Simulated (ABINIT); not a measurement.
Ni3Pt:

```xyz
4
Lattice="3.6246 0.0000 0.0000 0.0000 3.6246 0.0000 0.0000 0.0000 3.6246" Properties=species:S:1:pos:R:3 pbc="T T T"
Pt    0.0000    0.0000    0.0000
Ni    1.8123    1.8123    0.0000
Ni    0.0000    1.8123    1.8123
Ni    1.8123    0.0000    1.8123
```

The cell comes from a database or a generator and needn't be the stable form of this composition.

Base run:

* Program: ABINIT 10.8.3 (patched build)
* Functional: LDA
* Potentials or basis: PseudoDojo NC SR LDA v0.4.1 standard
* Cutoff: 1252 eV
* k mesh: 10 × 10 × 10, shifted
* Occupations: gaussian, width 0.1 eV
* Spin: collinear spin, ferromagnetic start
* Starting moments: [0.0, 1.0, 1.0, 1.0] μB

Its results: pressure -12.4 GPa; net moment 2.33 μB per cell; site moments Pt +0.32; Ni +0.69 μB.

Task: The run is repeated on the same cell with these changes: k mesh from 10 × 10 × 10, shifted to 5 × 5 × 5; occupations from gaussian, width 0.1 eV to fermi-dirac, width 0.05 eV. What comes out?

Result: Pressure -11.9 GPa; net moment 2.50 μB per cell; site moments Pt +0.33; Ni +0.74 μB.

Caveats: small starting moments can end in a higher magnetic state in this program.

Not every run made on this cell is shown here.

Of two timed runs behind this (inputs of 4 atoms), the shorter took 42 s of wall time and the longer 6 min, on 4 MPI ranks of AMD EPYC 9R45 (Zen 5). Of these: LDA single point, 42 s. The hosts were shared, so the times are rough.
